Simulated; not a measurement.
Calculated gradients around a point defect for ZnSe with oxygen replacing Se

Defect: oxygen replacing Se, neutral cell, 54 atoms; a supercell of ZnSe (zinc blende type, F-43m) built from an entry of the Crystallography Open Database (COD), with the ions relaxed around the defect (PBE).

```
CELL_PARAMETERS angstrom
0.00000 8.50140 8.50140
8.50140 0.00000 8.50140
8.50140 8.50140 0.00000
ATOMIC_POSITIONS crystal
Zn 0.01200 0.01200 0.01200
Zn 0.01200 0.01200 0.29733
Zn 0.00047 0.00047 0.66619
Zn 0.01200 0.29733 0.01200
Zn 0.00127 0.33249 0.33249
Zn 0.00127 0.33249 0.66709
Zn 0.00047 0.66619 0.00047
Zn 0.00127 0.66709 0.33249
Zn 0.00047 0.66619 0.66619
Zn 0.29733 0.01200 0.01200
Zn 0.33249 0.00127 0.33249
Zn 0.33249 0.00127 0.66709
Zn 0.33249 0.33249 0.00127
Zn 0.33333 0.33333 0.33333
Zn 0.33249 0.33249 0.66709
Zn 0.33249 0.66709 0.00127
Zn 0.33249 0.66709 0.33249
Zn 0.33436 0.66633 0.66633
Zn 0.66619 0.00047 0.00047
Zn 0.66709 0.00127 0.33249
Zn 0.66619 0.00047 0.66619
Zn 0.66709 0.33249 0.00127
Zn 0.66709 0.33249 0.33249
Zn 0.66633 0.33436 0.66633
Zn 0.66619 0.66619 0.00047
Zn 0.66633 0.66633 0.33436
Zn 0.66633 0.66633 0.66633
O 0.08333 0.08333 0.08333
Se 0.08238 0.08238 0.41096
Se 0.08238 0.08238 0.75762
Se 0.08238 0.41096 0.08238
Se 0.08317 0.41672 0.41672
Se 0.08238 0.41096 0.75762
Se 0.08238 0.75762 0.08238
Se 0.08238 0.75762 0.41096
Se 0.08391 0.74981 0.74981
Se 0.41096 0.08238 0.08238
Se 0.41672 0.08317 0.41672
Se 0.41096 0.08238 0.75762
Se 0.41672 0.41672 0.08317
Se 0.41672 0.41672 0.41672
Se 0.41624 0.41624 0.75043
Se 0.41096 0.75762 0.08238
Se 0.41624 0.75043 0.41624
Se 0.41624 0.75043 0.75043
Se 0.75762 0.08238 0.08238
Se 0.75762 0.08238 0.41096
Se 0.74981 0.08391 0.74981
Se 0.75762 0.41096 0.08238
Se 0.75043 0.41624 0.41624
Se 0.75043 0.41624 0.75043
Se 0.74981 0.74981 0.08391
Se 0.75043 0.75043 0.41624
Se 0.74981 0.74981 0.74981
```

Sites (sets of like atoms) are named by element and the number of their first atom in this list.

The defect sits at fractional position (0.0833, 0.0833, 0.0833).

Method: Kohn–Sham DFT, PBE, plane waves and PAW, scalar-relativistic, 420 eV cutoff, Γ-centred 2×2×2 k-points, Fermi–Dirac smearing 0.01 eV.

V_zz is the principal component of the electric field gradient with the largest magnitude, η = (V_xx − V_yy)/V_zz and C_Q = eQV_zz/h.

Moments used: Q(17O) = -25.58 mb; Q(67Zn) = 122.0 mb. A dash for C_Q marks nuclei without such a moment.

Question: List the sites by distance from the defect with their parameters.

Answer: The run is not spin-polarised.

| site | atoms alike | distance (Å) | to the next image (Å) | V_zz (10²¹ V/m²) | η | C_Q (MHz) |
| --- | --- | --- | --- | --- | --- | --- |
| O | 1 | 0.00 | 12.02 | 0.00 | – | 0 |
| Zn1 | 4 | 2.10 | 10.38 | -1.69 | 0.00 | -4.99 |
| Se29 | 12 | 3.93 | 8.10 | 5.72 | 0.39 | – |
| Zn5 | 12 | 4.69 | 8.39 | -0.34 | 0.57 | -1.01 |
| Se42 | 6 | 5.66 | 8.96 | -0.098 | 0.64 | – |
| Zn3 | 6 | 6.17 | 6.17 | -1.04 | 0.23 | -3.08 |
| Se36 | 4 | 6.94 | 6.94 | -1.16 | 0.00 | – |
| Zn18 | 4 | 7.37 | 7.37 | 0.24 | 0.00 | 0.710 |

The nearest sites are listed, then the nearest (where missing) and the farthest of each element: 8 of 10 sites, with |V_zz| up to 0.65 on the others.

In the pure host every site is cubic and has no gradient, so all of these come from the defect and its images.

The impurity has 4 Zn at 2.10 Å.

The defect repeats with the cell of 54 atoms, so it feels its images. Zn3, Se36 and Zn18 lie about as near to a second image as to the first, so V_zz and η there (zeros too) aren't those beside a lone defect. The relaxation keeps the site symmetry -43m of the start, so the impurity can't leave its site; a start off the site could end lower. With a gap of 0.8 eV on this mesh, small gradients can still move by 0.1 × 10²¹ V/m² or more as the k-mesh gets denser.

Cost: a run of the calculation behind this (54 atoms in its input) took 4.1 min of wall time on 4 threads of Arm Neoverse V1, with a peak memory of 5.8 GiB. The command was `dft run input.yaml --threads 4 --pin off --max-ram 8192MiB --backend cpu --events-out ev --progress --plain --runs-dir out`. The machine was shared with other jobs. The program was a development build.
